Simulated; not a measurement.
# Ag: the effect of functional

Crystal: Ag.

```xyz
1
Lattice="-1.6881 1.6881 1.6881 1.6881 -1.6881 1.6881 1.6881 1.6881 -1.6881" Properties=species:S:1:pos:R:3 pbc="T T T"
Ag    0.0000    0.0000    0.0000
```

This isn't the form of Ag at room conditions, which is fcc.

The cell isn't the ideal one: volume scaled by 1.06.

Alike in all runs:

```yaml
Program: an electronic-structure code
Task: single point
Potentials_or_basis: all-electron LAPW, scalar-relativistic
Cutoff: 234 eV (chosen from the basis error)
Basis_error_allowed: 0.001 eV/atom
k_mesh: 11 × 11 × 11
Occupations: fermi-dirac, width 0.05 eV
Spin: no spin polarisation
```

```tsv
functional	pressure (GPa)
LDA	-14.6
PBEsol	?
r2SCAN	-7.6
```

**Question.** What does the run with functional PBEsol give?

**Answer.** Pressure -10.8 GPa.

Time and hardware: 3 timed runs behind this took 3.6 to 5.9 s of wall time each, on one thread of Arm Neoverse N1 or Arm Neoverse V1. The hosts were shared, so the times are rough. The program was a development build.
